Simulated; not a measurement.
The system is Mg3Sb2.

```
Sb Mg
1.0
     4.58200    0.00000    0.00000
    -2.29100    3.96813    0.00000
     0.00000    0.00000    7.24400
Sb Mg
2 3
Cartesian
  2.2910 1.3227 5.5417
  0.0000 2.6454 1.7023
  0.0000 0.0000 0.0000
  2.2910 1.3227 2.6803
  0.0000 2.6454 4.5637
```

```yaml
Program: an electronic-structure code
Task: single point
Functional: PBE
Potentials_or_basis: all-electron LAPW, scalar-relativistic
Cutoff: 198 eV (chosen from the basis error)
Basis_error_allowed: 0.001 eV/atom
k_mesh: 7 × 7 × 4
Occupations: fermi-dirac, width 0.05 eV
Spin: no spin polarisation
```

On this cell: pressure 0.9 GPa; largest force 0.479 eV/Å; band gap on the k mesh 0.36 eV, indirect (least direct gap 1.17 eV).

The same run follows on a disturbed copy (atoms moved at random, drawn with an rms of 0.05 Å):

```
CELL_PARAMETERS angstrom
4.58200 0.00000 0.00000
-2.29100 3.96813 0.00000
0.00000 0.00000 7.24400
ATOMIC_POSITIONS crystal
Sb 0.67979 0.34187 0.76064
Sb 0.33517 0.66624 0.23808
Mg 0.99633 0.01243 0.00115
Mg 0.66180 0.32716 0.36887
Mg 0.32705 0.67493 0.63198
```

Q: What changes?

A: The energy moves by +9.5 meV/atom; pressure 1.2 GPa; largest force 0.776 eV/Å; band gap on the k mesh 0.39 eV, indirect (least direct gap 1.20 eV).

Forces on the atoms (eV/Å):
```
Sb  -0.365 -0.056  0.682
Sb  -0.071 -0.049 -0.611
Mg   0.035 -0.036 -0.013
Mg   0.044  0.137 -0.164
Mg   0.356  0.005  0.106
```

Stress tensor (GPa, compression positive):
```
 0.85  0.45 -0.31
 0.45  1.09 -0.03
-0.31 -0.03  1.66
```

Caveats: spin-orbit coupling is left out, which moves the levels of the heavy elements; an odd mesh through Γ misses points on the zone boundary, where band edges often lie.

Of two timed runs behind this (PBE single point; inputs of 5 atoms), the shorter took 8.2 s of wall time and the longer 46 s, on 4 threads of Intel Xeon Platinum 8259CL (Skylake/Cascade Lake). Launch command: `dft run input.yaml --threads 4 --pin off --max-ram 12288MiB --backend cpu --events-out ev --progress --plain --runs-dir out`. The hosts were shared, and the program was a development build.
